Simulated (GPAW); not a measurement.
Runs of GPAW 26.7.0 on BaC2. It takes space group R-3m (No. 166, trigonal). Conventional cell: a = 5.238 Å, b = 5.238 Å, c = 7.458 Å, α = 90.00°, β = 90.00°, γ = 120.00°. Around Ba (site symmetry -3m) lie 8 C at 3.08 to 3.10 Å. Around C (site symmetry 3m) lie 1 C at 1.27 Å. The cell comes from a database or a generator and needn't be the stable form of this composition.

```tsv
task	level	potentials or basis	cell	smearing	eigensolver	k mesh for the DOS	dos width	gap on the mesh (eV)	pressure (GPa)	largest force (eV/Å)
single point	PBEsol	PAW data sets generated in the run's folder for this functional, pw	as given	gaussian 0.05 eV	-	-	-	1.34	-2.7	0.10
single point	PBEsol	PAW data sets generated in the run's folder for this functional, pw	the cell as VASP's run set it	gaussian 0.02 eV	-	-	-	1.34	-2.7	0.10
single point	PBEsol	PAW data sets generated in the run's folder for this functional, pw	as given	gaussian 0.02 eV	-	-	-	1.34	-2.7	0.10
single point	LDA	the program's PAW data sets (release 1.2.1) made for this functional, pw	as given	gaussian 0.05 eV	-	-	-	1.30	(a)	0.41
density of states	BLYP+D3(BJ)	PAW data sets generated in the run's folder for this functional, pw	as given	fermi-dirac 0.1 eV	davidson	10 × 10 × 10	0.05 eV	(b)	-1.2	0.46
```

Alike in all rows: no spin polarisation; k mesh 7 × 7 × 7; cutoff (eV) 800.

Problem. Fill in the values left out.

Solution. (a) -5.0; (b) 1.63.

Caveats: spin-orbit coupling is left out, which moves the levels of the heavy elements; an odd mesh through Γ misses points on the zone boundary, where band edges often lie.

A k mesh can miss the band edges, and the runs leave out spin-orbit coupling on Ba.

Run times: 5 timed runs behind this (inputs of 3 atoms) needed 40 s to 2.1 min of wall time each (median 45 s), on one thread of Arm Neoverse V1. For example: LDA single point, 40 s; PBEsol single point (3 runs), 45 to 46 s each. The times give a sense of scale, and aren't a controlled comparison. The hosts were shared, so the times are rough.
